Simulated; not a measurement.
Level of theory: DFT PBE, scalar-relativistic, plane waves, PAW. All cells share a 420 eV cutoff and Γ-centred k meshes spaced about 0.3 Å⁻¹ or finer (0.25 for metals, 2π included). No spin polarisation.

This relaxed YbB₆ cell comes from a structure search over trial cells.

```yaml
crystal:
  lattice:
    - [4.12291, 0.00000, 0.00000]
    - [0.00000, 4.12291, 0.00000]
    - [0.00000, 0.00000, 4.12291]
  atoms:
    - { symbol: Yb, position: [0.50000, 0.50000, 0.50000] }
    - { symbol: B, position: [0.00000, 0.70048, 0.00000] }
    - { symbol: B, position: [0.00000, 0.29952, 0.00000] }
    - { symbol: B, position: [0.00000, 0.00000, 0.70048] }
    - { symbol: B, position: [0.00000, 0.00000, 0.29952] }
    - { symbol: B, position: [0.70048, 0.00000, 0.00000] }
    - { symbol: B, position: [0.29952, 0.00000, 0.00000] }
```

Question: Is this structure dynamically stable?

Answer: As far as tested, yes. The phonons on a 2×2×2 q mesh of the computed 7-atom cell show no imaginary mode. (Phonon run: 10×10×10 k mesh, Gaussian smearing of 0.01 eV.) After random moves of the atoms it relaxes back. The optical modes at Γ run from 90 to 1283 cm⁻¹. Yb has 24 B at 3.03 Å; B is surrounded by 5 B at 1.65–1.75 Å, 1 B at 2.47 Å and 4 Yb at 3.03 Å. It has the structure into which a cell as deposited in COD relaxes. The phonon run warned that its eigensolver hadn't fully converged.

The 4f shell of Yb is treated without a Hubbard U. Phonons of metals hang on the k mesh and the smearing. Bands overlap only slightly here, and a semilocal functional can close a small real gap.

Wall time of the runs, where recorded: PBE cell relaxation (2 runs, 7 atoms), 20 to 22 s each on one thread; PBE phonon run, 3.8 min on 3 threads. They ran on Intel Xeon at 2.7 GHz. Launch command of the longest: `dft run input.yaml --threads 3 --pin off --max-ram 7680MiB --backend cpu --events-out ev --progress --plain --runs-dir out`. The times give a sense of scale, and aren't a controlled comparison. The hosts were shared with other jobs. The program was a development build.
